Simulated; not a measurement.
A run of the program:

input.yaml

```yaml
crystal:
  lattice:
    - [1.644982798, 0.9497312612, 5.3726182906]
    - [-1.644982798, 0.9497312612, 5.3726182906]
    - [0.0, -1.8994625224, 5.3726182906]
  atoms:
    - { symbol: Zr, position: [0.25093274, 0.25093274, 0.25093274] }
    - { symbol: Zr, position: [0.74906726, 0.74906726, 0.74906726] }
    - { symbol: "N", position: [0.5, 0.5, 0.5] }
    - { symbol: C, position: [0.0, 0.0, 0.0] }
hamiltonian:
  xc: pbesol
  pseudopotentials: { kind: paw }
kpoints:
  mp_grid: { grid: [8, 8, 8] }
scf:
  occupations: { method: fermi_dirac, width: 0.05 }
output:
  forces: true
  stress: true
elastic:
  mode: relaxed_ion
  stencil: two_point
```

Potentials or basis: built-in PAW.

Command:

```bash
$ dft run input.yaml --threads 2 --pin off --max-ram 5632MiB --backend cpu --events-out ev --progress --plain --runs-dir out
```

Hardware: 2 threads of AMD EPYC 7R43 64-Core Processor (Zen 3), on a shared host.

Question: Estimate the wall time of this run.

Answer: Wall time 3.2 min on 2 threads of AMD EPYC 7R43 64-Core Processor (Zen 3), with other jobs on the host, peak memory 0.55 GiB. Counts: scf iterations 232, plane waves 1007, k points 65, bands 21, ion steps 23.
